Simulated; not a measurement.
## Ba₃Ga₂S₆: Ba-135 nuclear quadrupole resonance

Cell: a refined structure from the COD, taken as it stands.

Space group C2/c (No. 15); a = 9.0890, b = 14.4770, c = 9.0280 Å, β = 91.81°.

| site | Wyckoff | site symmetry | x | y | z |
| --- | --- | --- | --- | --- | --- |
| Ba1 | 8f | 1 | 0.4040 | 0.8612 | 0.4901 |
| Ba5 | 4e | 2 | 0.5000 | 0.5369 | 0.2500 |
| Ga | 8f | 1 | 0.8180 | 0.1628 | 0.9303 |
| S11 | 8f | 1 | 0.5619 | 0.6414 | 0.9560 |
| S15 | 8f | 1 | 0.3194 | 0.9524 | 0.1662 |
| S19 | 8f | 1 | 0.7268 | 0.8070 | 0.6689 |

One atom of each set is listed; the run and its k-mesh use a cell of 22 atoms with edges of 8.55, 8.55, 9.03 Å.

Level of theory: DFT, PBE, plane waves and PAW, scalar-relativistic, 420 eV cutoff, Γ-centred 4×4×3 k-points, Fermi–Dirac smearing 0.02 eV.

Ba-135: I = 3/2, Q = 153.0 mb (year-2017 value). Static lattice, zero field.

(1) At which frequencies do the Ba-135 NQR lines lie?

(2) And for 137Ba (I = 3/2, Q = 236.0 mb) on Ba5?

Answers

(1) For I = 3/2 there is one line, ν = (|C_Q|/2)(1 + η²/3)^½.

```
site  atoms  V_zz (10²¹ V/m²)  C_Q (MHz)     η  line frequencies (MHz)
 Ba1      4              6.90       25.5  0.39                    13.1
 Ba5      2              8.04       29.7  0.78                    16.3
```

(2) C_Q scales with Q to 45.9 MHz, with lines at 25.2 MHz.

Without spin–orbit coupling (the program notes it for Ba) the gradients can shift by some per cent, and by up to a factor of two, as the program warns.

Time and hardware: the run behind this (22 atoms in its input) took 1.9 min of wall time on one thread of Arm Neoverse V2. Launch command: `dft run input.yaml --threads 1 --pin off --max-ram 3072MiB --backend cpu --events-out ev --progress --plain --runs-dir out`. The host was shared with other jobs. The program was a development build.
